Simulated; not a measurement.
**Ba2SrP2O8: field gradients at two levels of theory**

Cell: a Materials Project structure (computed, not necessarily an observed phase).

```cif
data_Ba2SrP2O8
_symmetry_space_group_name_H-M 'R-3m:H'
_symmetry_Int_Tables_number 166
_cell_length_a 5.6131
_cell_length_b 5.6131
_cell_length_c 21.0824
_cell_angle_alpha 90.000
_cell_angle_beta 90.000
_cell_angle_gamma 120.000
loop_
_atom_site_label
_atom_site_type_symbol
_atom_site_symmetry_multiplicity
_atom_site_Wyckoff_symbol
_atom_site_fract_x
_atom_site_fract_y
_atom_site_fract_z
Ba Ba 6 c 0.0000 0.0000 0.2086
Sr Sr 3 a 0.0000 0.0000 0.0000
P P 6 c 0.0000 0.0000 0.4039
O6 O 18 h 0.3037 0.1518 0.4288
O12 O 6 c 0.0000 0.0000 0.3307
```

One atom of each set is listed; the run and its k-mesh use a cell of 13 atoms with edges of 7.74, 7.74, 7.74 Å.

First run. Method: Kohn–Sham DFT, PBE, plane waves and PAW, scalar-relativistic, 420 eV cutoff, Γ-centred 5×5×5 k-points, Fermi–Dirac smearing 0.02 eV.

| site | V_zz (10²¹ V/m²) | η |
| --- | --- | --- |
| Ba | -4.07 | 0.00 |
| Sr | -7.38 | 0.00 |
| P | -0.93 | 0.00 |
| O6 | 8.01 | 0.20 |
| O12 | 8.19 | 0.00 |

Second run. The same atoms and settings, except that the functional is r2SCAN and the cutoff is 500 eV.

Task: Given the first result, estimate the second.

Result: 

```json
{"site": "Ba", "V_zz": "-4.30", "η": "0.00", "change of V_zz": "-0.23"}
{"site": "Sr", "V_zz": "-7.83", "η": "0.00", "change of V_zz": "-0.45"}
{"site": "P", "V_zz": "-0.95", "η": "0.00", "change of V_zz": "-0.02"}
{"site": "O6", "V_zz": "8.26", "η": "0.18", "change of V_zz": "+0.25"}
{"site": "O12", "V_zz": "8.24", "η": "0.00", "change of V_zz": "+0.05"}
```

The largest change of V_zz is on Sr, from -7.38 to -7.83. In per cent, |V_zz| changes by +6 on Ba, +6 on Sr, +3 on P, +1 to +3 on O (all sites that start above 0.5).

Without spin–orbit coupling (the program notes it for Ba and Sr) the gradients can shift by some per cent, and by up to a factor of two, as the program warns.
For the second run: At this cell the principal stresses reach 5 GPa in size with r2SCAN, which can matter for small gradients. The largest force is 0.5 eV/Å, so the atoms aren't at the calculated equilibrium and relaxing them would move these values.

Cost: of two timed runs behind this (inputs of 13 atoms), the shorter took 12 s of wall time and the longer 26 s, on one thread of Intel Xeon 6975P-C (Granite Rapids). Launch command: `dft run input.yaml --threads 1 --pin off --max-ram 2560MiB --backend cpu --events-out ev --progress --plain --runs-dir out`. The hosts were shared, so the times are rough. The program was a development build.
